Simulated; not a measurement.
# TiZn3 (Pm-3m): notebook

Aim: see how the results for TiZn3 move with the level of theory and the settings. Levels: LDA, PBE, PBEsol. Tasks: band structure.

All numbers are computed with an electronic-structure code; they aren't measurements. Logs are shortened: lines on timing, memory, paths and dates and some standing lists are left out, and cuts for length are marked.

## 1. Starting point

The structure is cubic, space group Pm-3m (No. 221). Conventional cell: a = 3.881 Å, b = 3.881 Å, c = 3.881 Å, α = 90.00°, β = 90.00°, γ = 90.00°. Zn (site symmetry 4/mmm) has 8 Zn at 2.74 Å and 4 Ti at 2.74 Å as nearest neighbours. Ti (site symmetry m-3m) is surrounded by 12 Zn at 2.74 Å.

The cell comes from a database or a generator and needn't be the stable form of this composition.

## 2. Band structure, LDA

The input, input.yaml:

```yaml
crystal:
  lattice:
    - [3.88083322, 0.0, 0.0]
    - [0.0, 3.88083322, 0.0]
    - [0.0, 0.0, 3.88083322]
  atoms:
    - { symbol: Zn, position: [0.5, 0.0, 0.5] }
    - { symbol: Zn, position: [0.5, 0.5, 0.0] }
    - { symbol: Zn, position: [0.0, 0.5, 0.5] }
    - { symbol: Ti, position: [0.0, 0.0, 0.0] }
hamiltonian:
  xc: lda
  pseudopotentials: { kind: paw }
kpoints:
  mp_grid: { grid: [5, 5, 5] }
  band_path:
    path:
      - [[0.0, 0.0, 0.0], [0.0, 0.5, 0.0], [0.5, 0.5, 0.0], [0.0, 0.0, 0.0], [0.5, 0.5, 0.5], [0.0, 0.5, 0.0]]
      - [[0.5, 0.5, 0.0], [0.5, 0.5, 0.5]]
    npoints: 14
scf:
  occupations: { method: fermi_dirac, width: 0.05 }
  n_extra_bands: 10
output:
  forces: true
  stress: true
  eigenvalues: true
  fatbands: true
```

Potentials or basis: built-in PAW.

On the command line:

```sh
$ dft run input.yaml --threads 2 --pin off --max-ram 5632MiB --backend cpu --events-out ev --progress --plain --runs-dir out
```

Output:

```text
Warning: RAYON_NUM_THREADS=2 ignored (pool sized by the plan → 2); use --threads N
scf.n_extra_bands = 10 over 24 filled bands (N_el = 48.0): the run solves 34 bands
Engine: dft, aarch64-unknown-linux-gnu
Pseudopotentials: kind: paw
Pseudopotential: Zn, paw, valence charge 12, recommended cutoff 420 eV (normal), Zn.paw
Pseudopotential: Ti, paw, valence charge 12, recommended cutoff 420 eV (normal), Ti.paw
Functional definition: SPW92
  exchange = slater_x
  correlation = pw_c
Crystal: 4 atoms, lattice volume = 58.449 Å³
Basis set: ecut = 420 eV, 1189 PW (Γ)
Bands: 34, of which v1, the nominal top of the filled ones, is band 24 counted from 1 (23 counted from 0)
Symmetry: 48 space group operations
Space group: Pm-3m (ITA 221), of the structure as read, at distance tolerance 3.9e-5 Å
k-points: 10 of 125
Non-local potential: Zn, projectors of the file, l = 0: 2, l = 1: 2, l = 2: 3, l = 3: 1
Non-local potential: Ti, projectors of the file, l = 0: 3, l = 1: 2, l = 2: 3, l = 3: 1
PAW form: soft (Blöchl's): semilocal exchange-correlation on the pseudo side does not see the compensation charge
PAW frozen core: Zn, regenerated for the run's functional, and the local potential with it (the file was generated under x = pbe(κ = 0.804, μ = 0.2195149727645171), c = pbe(β = 0.06672455060314922))
PAW frozen core: Ti, regenerated for the run's functional, and the local potential with it (the file was generated under x = pbe(κ = 0.804, μ = 0.2195149727645171), c = pbe(β = 0.06672455060314922))
PAW one-centre angular grid: Zn, 590 points (default); XC on 64 Gauss nodes
PAW one-centre angular grid: Ti, 590 points (default); XC on 64 Gauss nodes
Initial density: superposition of atomic densities (neutral atoms: chi_scale 0, normalization atom), corrected by the library's trained network
Initial wavefunctions: pseudopotential atomic-orbital guess
Functional: x = slater, c = lda
SCF iter   1: F=—  HF=-12189.921652 eV  |F-HF|=—  |Δ(HF+E_count)|=         —  Δρ=1.24e-2  dr2=1.39e-1  ethr=1.77e-3  ⟨swp⟩=6.2  Hψ=1623  notcnv=0
preconditioner: auto → Resta (q_TF=auto, 2.640 Å⁻¹)  ε∞=6.2  [insulator: Δε(μ)=0.173 eV  Ē_g=14.511 eV  σ=0.050 eV  W_gap=0.58  n_scr=18 (ndim 8)  ℏωp=32.9 eV  f_vac=0.000  D(μ)=4.40/eV (n_scr^D=56)  ε∞_Penn≈6.2]
SCF iter   2: F=—  HF=-12189.904438 eV  |F-HF|=—  |Δ(HF+E_count)|=   1.72e-2  Δρ=6.04e-3  dr2=4.00e-2  ethr=2.89e-4  ⟨swp⟩=2.0  Hψ=481  notcnv=0  defer=30
SCF iter   3: F=—  HF=-12189.899301 eV  |F-HF|=—  |Δ(HF+E_count)|=   5.14e-3  Δρ=2.21e-3  dr2=1.33e-3  ethr=8.33e-5  ⟨swp⟩=2.7  Hψ=514  notcnv=0  defer=30
SCF iter   4: F=—  HF=-12189.898197 eV  |F-HF|=—  |Δ(HF+E_count)|=   1.10e-3  Δρ=3.56e-4  dr2=6.84e-5  ethr=2.78e-6  ⟨swp⟩=2.0  Hψ=499  notcnv=0  defer=30
SCF iter   5: F=—  HF=-12189.898182 eV  |F-HF|=—  |Δ(HF+E_count)|=   1.48e-5  Δρ=7.67e-5  dr2=4.47e-6  ethr=1.42e-7  ⟨swp⟩=2.0  Hψ=537  notcnv=0  defer=30
SCF iter   6: F=—  HF=-12189.898181 eV  |F-HF|=—  |Δ(HF+E_count)|=   6.15e-7  Δρ=3.10e-5  dr2=7.16e-7  ethr=9.32e-9  ⟨swp⟩=2.0  Hψ=491  notcnv=0  defer=30
SCF iter   7: F=-12189.898181 eV  HF=-12189.898181 eV  |F-HF|=1.30e-8  |Δ(HF+E_count)|=   1.31e-7  Δρ=3.42e-6  dr2=9.54e-9  ethr=2.08e-10  ⟨swp⟩=7.7  Hψ=1790  notcnv=0
SCF 1 converged in 7 iterations: F = -12189.898181 eV  dr2 = 9.54e-9
NSCF: frozen V_eff on 86 k-points
SCF converged after 7 iterations
Free energy (F): -12189.898181 eV
Harris-Foulkes:  -12189.898181 eV  (|F-HF|=1.30e-8)
Internal energy: -12189.864105 eV  (E = F + TS)
E sigma→0 (E₀):  -12189.881143 eV
Entropy (-TS):   -0.034076 eV (-8.519 meV/atom)
Fermi energy:    11.903100 eV
--- Per-component energies (eV) ---
  E_band       = 24.405746
  E_kinetic    = 669.024817
  E_local      = -5239.451094  (includes V_loc(G=0)·N_el)
  E_nonlocal   = 1848.133628
  E_hartree    = 2188.250042
  E_xc         = -507.386489
  E_vxc        = -287.231173  (∫ρ·V_xc dr)
  E_paw        = -6254.001139  (= ΣΔE_a)
  E_vpaw       = -1342.570416  (= ΣTr[D̂ρ^β])
  E_aug_tail   = -0.000943  (compensation charges beyond the density's cutoff)
  E_ewald      = -4899.430300
  E_core_change = 4.997374  (= ΣΔE_core)
  E_smearing   = -0.034076  (= −TS)
  E_closure    = 0.000000  (closes the sum)
  Σ components = -12189.898181   (vs F -12189.898181, Δ=0.00e0)
--- Forces (eV/Å), atoms counted from 1 ---
  atom   1  Zn     0.00000000    -0.00000000     0.00000000
  atom   2  Zn     0.00000000     0.00000000     0.00000000
  atom   3  Zn     0.00000000     0.00000000     0.00000000
  atom   4  Ti    -0.00000000     0.00000000     0.00000000
  max |Σ_I F_I| component: 9.90e-29 eV/Å
--- Stress (GPa, compression-positive) ---
       -6.430450       0.000000       0.000000
        0.000000      -6.430450       0.000000
        0.000000       0.000000      -6.430450
  P = ⅓ Tr σ = -6.4305 GPa (-64.305 kbar)
--- Band table (eV; the first three rows and the last of 10) ---
  k-point 0: bands = ["-44.1947", "-20.7716", "-20.7716", "-20.7716", "2.4873", "4.1449", "4.2967", "4.2967", "4.2967", "4.3455", "4.3455", "5.0117", "5.0117", "5.0117", "5.3029", "5.3029", "5.5120", "5.5890", "5.5890", "5.5890", "11.1679", "11.1679", "12.1632", "12.1632", "12.1632", "13.4703", "13.4703", "13.4703", "17.4458", "17.4458", "17.7162", "20.6007", "20.6007", "20.6007"]
  k-point 1: bands = ["-44.1943", "-20.7801", "-20.7713", "-20.7713", "2.9007", "4.2416", "4.3417", "4.3815", "4.3815", "4.4021", "4.4658", "4.9704", "5.0237", "5.0237", "5.2404", "5.3054", "5.4340", "5.4340", "5.4517", "5.5892", "9.1773", "11.2682", "11.8757", "11.8757", "12.8384", "13.4649", "14.1168", "14.1168", "16.7345", "17.5748", "19.8228", "20.0400", "20.0400", "20.3429"]
  k-point 2: bands = ["-44.1936", "-20.7937", "-20.7708", "-20.7708", "3.8925", "4.4300", "4.4314", "4.6143", "4.6143", "4.6153", "4.7196", "4.8865", "4.9699", "4.9699", "5.1685", "5.1685", "5.1947", "5.2589", "5.3480", "5.5893", "6.6339", "11.4782", "11.5346", "11.5346", "13.4310", "13.4559", "15.6008", "15.6008", "15.6485", "17.5588", "17.9473", "17.9473", "19.9202", "20.1539"]
  k-point 9: bands = ["-44.1919", "-20.7883", "-20.7877", "-20.7877", "4.2043", "4.3041", "4.3041", "4.3416", "4.7761", "4.7761", "4.8527", "4.9511", "5.0621", "5.0621", "5.1160", "5.1160", "5.4035", "5.4035", "5.5214", "7.4810", "9.3392", "9.3392", "9.9006", "10.8836", "10.8836", "11.7313", "13.9587", "13.9587", "15.9965", "16.0163", "16.0163", "17.4514", "25.4902", "25.4902"]
```

It took 5.1 s on 2 threads of Arm Neoverse V1, shared host; peak memory 0.34 GiB.

What came out:

```
Free energy            : -12189.8982 eV
Pressure               : -6.4 GPa
Band gap on the k mesh : none (metal or under the smearing width)
```

Levels at the corners of the path, in eV from the Fermi level:
```csv
point,band 22,band 23,band 24,band 25,band 26,band 27
Γ,-0.74,0.26,0.26,0.26,1.57,1.57
X,-0.42,-0.42,-0.38,1.55,1.64,3.56
M,-3.58,-3.08,0.23,0.23,1.69,2.17
Γ,-0.74,0.26,0.26,0.26,1.57,1.57
R,-2.43,-2.43,-1.39,-1.39,-1.39,1.91
X,-0.42,-0.42,-0.38,1.55,1.64,3.56
M,-3.58,-3.08,0.23,0.23,1.69,2.17
R,-2.43,-2.43,-1.39,-1.39,-1.39,1.91
```

Caveat: the PAW data sets come from PBE, with cores solved anew for the run's functional, which leaves a small shift of forces and pressure.

## 3. Band structure, PBE

input.yaml: that of step 2 with these lines changed.

```diff
@@ -11,3 +11,3 @@
 hamiltonian:
-  xc: lda
+  xc: pbe
   pseudopotentials: { kind: paw }
@@ -27,2 +27,2 @@
   eigenvalues: true
-  fatbands: true
+  fatbands: false
```

Potentials or basis: built-in PAW.

On the command line:

```sh
$ dft run input.yaml --threads 2 --pin off --max-ram 5632MiB --backend cpu --events-out ev --progress --plain --runs-dir out
```

Wall time 3.1 s (2 threads of Arm Neoverse V1, shared host); peak memory 0.35 GiB.

It converged, with:

* Free energy: -12457.5003 eV
* Pressure: 3.4 GPa
* Band gap on the k mesh: none (metal or under the smearing width)

Levels at the corners of the path, in eV from the Fermi level:
```
point  band 21  band 22  band 23  band 24  band 25  band 26  band 27  band 28
    Γ    -0.71    -0.71     0.24     0.24     0.24     1.58     1.58     1.58
    X    -6.13    -0.41    -0.41    -0.38     1.56     1.67     3.71     4.30
    M    -3.57    -3.57    -3.11     0.24     0.24     1.73     2.20     2.38
    Γ    -0.71    -0.71     0.24     0.24     0.24     1.58     1.58     1.58
    R    -2.38    -2.38    -2.38    -1.45    -1.45    -1.45     1.95     1.95
    X    -6.13    -0.41    -0.41    -0.38     1.56     1.67     3.71     4.30
    M    -3.57    -3.57    -3.11     0.24     0.24     1.73     2.20     2.38
    R    -2.38    -2.38    -2.38    -1.45    -1.45    -1.45     1.95     1.95
```

## 4. Band structure, PBEsol

input.yaml: that of step 3 with these lines changed.

```diff
@@ -11,3 +11,3 @@
 hamiltonian:
-  xc: pbe
+  xc: pbesol
   pseudopotentials: { kind: paw }
```

On the command line:

```sh
$ dft run input.yaml --threads 2 --pin off --max-ram 5632MiB --backend cpu --events-out ev --progress --plain --runs-dir out
```

Run time: 3.5 s. Hardware: 2 threads of Arm Neoverse V1, shared host; peak memory 0.35 GiB.

The run converged. Its results:

```
Free energy            : -12317.4353 eV
Pressure               : -2.1 GPa
Band gap on the k mesh : none (metal or under the smearing width)
```

Levels at the corners of the path, in eV from the Fermi level:
```csv
point,band 20,band 21,band 22,band 23,band 24,band 25,band 26,band 27,band 28,band 29
Γ,-6.22,-0.71,-0.71,0.23,0.23,0.23,1.59,1.59,1.59,5.64
X,-6.22,-6.12,-0.41,-0.41,-0.38,1.57,1.67,3.69,4.29,4.29
M,-5.40,-3.56,-3.56,-3.12,0.25,0.25,1.73,2.20,2.39,5.66
Γ,-6.22,-0.71,-0.71,0.23,0.23,0.23,1.59,1.59,1.59,5.64
R,-2.53,-2.38,-2.38,-2.38,-1.45,-1.45,-1.45,1.95,1.95,4.07
X,-6.22,-6.12,-0.41,-0.41,-0.38,1.57,1.67,3.69,4.29,4.29
M,-5.40,-3.56,-3.56,-3.12,0.25,0.25,1.73,2.20,2.39,5.66
R,-2.53,-2.38,-2.38,-2.38,-1.45,-1.45,-1.45,1.95,1.95,4.07
```

Caveat: the PAW data sets come from PBE, with cores solved anew for the run's functional, which leaves a small shift of forces and pressure.

## 5. Summary

| level | gap on the mesh (eV) | pressure (GPa) |
| --- | --- | --- |
| LDA | none | -6.4 |
| PBE | none | 3.4 |
| PBEsol | none | -2.1 |

Alike in all rows: task band structure; potentials or basis built-in PAW; no spin polarisation; cell as given; k mesh 5 × 5 × 5; cutoff (eV) 420; smearing fermi-dirac 0.05 eV.

Every run on the cell as given and a fine mesh finds a metal. The pressure there spans -6.4 GPa (LDA) to 3.4 GPa (PBE); a positive pressure means that this level wants a larger cell, a negative one a smaller.

Caveats: the PAW data sets come from PBE, with cores solved anew for the run's functional, which leaves a small shift of forces and pressure (some runs).

Absolute energies hang on the potentials; compare differences alone.
